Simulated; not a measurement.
The system is MnPt.

```xyz
2
Lattice="2.8300 0.0000 0.0000 0.0000 2.8300 0.0000 0.0000 0.0000 3.6600" Properties=species:S:1:pos:R:3 pbc="T T T"
Pt    1.4150    1.4150    1.8300
Mn    0.0000    0.0000    0.0000
```

| Quantity | Value |
| --- | --- |
| Program | unnamed code |
| Task | relaxation of cell and atoms |
| Functional | LDA |
| Potentials or basis | built-in PAW |
| Cutoff | 420 eV (not typed: the program's choice for these potentials) |
| k mesh | 9 × 9 × 7 |
| Occupations | fermi-dirac, width 0.05 eV |
| Spin | collinear spin, ferromagnetic start |
| Starting moments | [0.0, 4.0] μB |

At the start: volume 14.66 Å³/atom.

Q: Where does the relaxation end?

A: It ends after 10 steps and the volume is 12.85 Å³/atom (-12.3 %); space group P4/mmm (No. 123, to 0.05 Å); moment 2.15 μB per cell.

The path:
```
step  energy change (eV)  largest force (eV/Å)  volume (Å³)
   1              0.0000                0.0000        29.31
   2             -0.0673                0.0000        26.44
   3             -0.0797                0.0000        27.00
   4             -0.0809                0.0000        26.92
   5             -0.1026                0.0000        25.51
   6             -0.1059                0.0000        25.40
   7             -0.1230                0.0000        26.10
   8             -0.1296                0.0000        25.73
   9             -0.1297                0.0000        25.70
  10             -0.1286                0.0000        25.70
```

Final structure:
```
Pt Mn
1.0
     2.64111    0.00000    0.00000
     0.00000    2.64111    0.00000
     0.00000    0.00000    3.68442
Pt Mn
1 1
Direct
  0.50000 0.50000 0.50000
  0.00000 0.00000 0.00000
```

Caveat: the plane-wave basis is chosen anew once the cell has moved, so the energies of steps on either side of that aren't comparable; the volume moved by -12 % from the deposited cell, more than functionals usually miss; the PAW data sets come from PBE, with cores solved anew for the run's functional, which leaves a small shift of forces and pressure.

Run time: a run of the LDA cell relaxation behind this (2 atoms in its input) took 69 s (wall time) on one thread of Intel Xeon at 2.3 GHz, with a peak memory of 0.42 GiB. The command was `dft run input.yaml --threads 1 --pin off --max-ram 3584MiB --backend cpu --events-out ev --progress --plain --runs-dir out`. The host was shared with other jobs. The program was a development build.
